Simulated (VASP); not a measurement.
Here is a VASP 6.6.1 calculation.

File INCAR:

```
SYSTEM = SnS2
  PREC = Accurate
  ENCUT = 980
  EDIFF = 1E-7
  ISMEAR = -1
  SIGMA = 0.05
  LREAL = .False.
  LASPH = .True.
  NELM = 60
  ALGO = Normal
  ISIF = 3
  LWAVE = .False.
  LCHARG = .False.
  GGA = PE
  IBRION = 2
  NSW = 60
  EDIFFG = -0.01
```

KPOINTS

```
regular mesh
0
Gamma
  8 8 5
  0 0 0
```

File POSCAR:

```
SnS2
1.0
    3.6390000000      0.0000000000      0.0000000000
   -1.8195000000      3.1514664444      0.0000000000
    0.0000000000      0.0000000000      5.8680000000
Sn S
1 2
Direct
    0.0000000000      0.0000000000      0.0000000000
    0.6666666667      0.3333333333      0.7500000000
    0.3333333333      0.6666666667      0.2500000000
```

Potentials or basis: VASP PAW PBE potentials, release 64 (Sn_d, S_h).

Launch:

```sh
$ cat potpaw_PBE.64/Sn_d/POTCAR potpaw_PBE.64/S_h/POTCAR > POTCAR
$ mpirun -np 1 vasp_std > vasp.out
```

Question: Estimate the relaxed volume.

Answer: 27.01 Å³/atom.

Question: Estimate the band gap on the k mesh.

Answer: 1.54 eV, indirect (least direct gap 1.80 eV).

Final structure:
```
Sn S
1.0
     3.70223    0.00000    0.00000
    -1.85111    3.20622    0.00000
     0.00000    0.00000    6.82585
Sn S
1 2
Cartesian
  0.0000 0.0000 0.0000
  1.8511 1.0687 5.3481
  0.0000 2.1375 1.4777
```

Caveat: the volume moved by over 15 % at a fixed basis, so the end points are rough; spin-orbit coupling is left out, which moves the levels of the heavy elements; an odd mesh through Γ misses points on the zone boundary, where band edges often lie; this functional lacks dispersion, which binds the layers, so the pressure and a relaxed spacing across them are unreliable, and here the layers came unbound; the volume moved by +20 % from the deposited cell, more than functionals usually miss.

Run time: the PBE cell relaxation behind this (3 atoms in its input) took 33 min on one MPI rank of Intel Xeon Platinum 8375C (Ice Lake). The host was shared, so the time is rough.
